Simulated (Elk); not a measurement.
## Band structure of NbW

```xyz
2
Lattice="1.6174 -2.2736 0.0000 1.6174 2.2736 0.0000 0.0000 0.0000 4.5985" Properties=species:S:1:pos:R:3 pbc="T T T"
Nb    0.0000    0.0000    0.0000
W     1.6174    0.0000    2.2992
```

Atoms are numbered in the order listed.

The cell is the one relaxed in the Materials Project (mp-1220316), not relaxed further here; entries there can be hypothetical.

Spin polarisation is left out, and whether a magnetic state lies lower isn't shown here.

No spin–orbit coupling, which matters for the heavy atoms here.

All numbers below come from DFT, PBE, all-electron APW+lo, Dirac cores, scalar-relativistic bands in Elk 11.2.3 with local patches.

Settings: a Γ-centred 11×11×6 k mesh, Fermi–Dirac smearing of 0.0272 eV, R·Kmax = 8 on the mean sphere radius, lmax = 10, no spin polarisation; no run of a second program bears this one out, and levels, gaps and moments can depend on Elk's basis and start.

Points in fractions of the reciprocal vectors of this cell: Γ (0, 0, 0), Y (-0.5, 0.5, 0), C0 (-0.377, 0.623, 0), Σ0 (0.377, 0.377, 0), Z (0, 0, 0.5), A0 (0.377, 0.377, 0.5), E0 (-0.377, 0.623, 0.5), T (-0.5, 0.5, 0.5). The path joins them by straight lines in the order Γ–Y–C0–Σ0–Γ–Z–A0–E0–T; legs that retrace an earlier one aren't tabulated. Energies are in eV from the Fermi level.

**Question.** Is there a gap?

**Answer.** none: with an odd electron count and no spin polarisation the bands can't all be full, a metal in this set-up (spin order or a larger cell could open a gap).

**Question.** List the levels between -20 and 10 eV at the symmetry points.

**Answer.** 
Γ: -7.60, -4.44, -2.36, -0.11, -0.08, -0.01, 1.78, 2.83, 2.97, 3.45, 4.11, 6.54
Y: -4.73, -4.42, -4.34, -2.24, 1.88, 3.01, 3.83, 5.61, 5.72 (×2), 6.75, 8.96, 9.00, 9.22
C0: -3.70, -3.58, -3.29, -2.29, 0.17, 2.86, 3.05, 3.44, 3.93, 4.58, 6.06, 8.93
Σ0: -3.70, -3.58, -3.29, -2.29, 0.17, 2.86, 3.05, 3.44, 3.93, 4.58, 6.06, 8.93
Z: -6.15, -4.29, -1.75, -0.97, -0.90, -0.45, 2.16, 2.28, 2.83, 2.98 (×2), 3.69
A0: -2.54, -2.19, -2.14, -2.05, -1.93, -1.81, 3.45, 3.46, 3.84, 3.98, 8.99
E0: -2.54, -2.19, -2.14, -2.05, -1.93, -1.81, 3.45, 3.46, 3.84, 3.98, 8.99
T: -3.77, -3.16, -2.48, -2.26, 0.13, 0.68, 0.81, 1.79, 5.92, 6.53, 7.47, 8.64

The Elk run behind this (2 atoms in its input) took 2.2 min on one thread (processor not recorded).
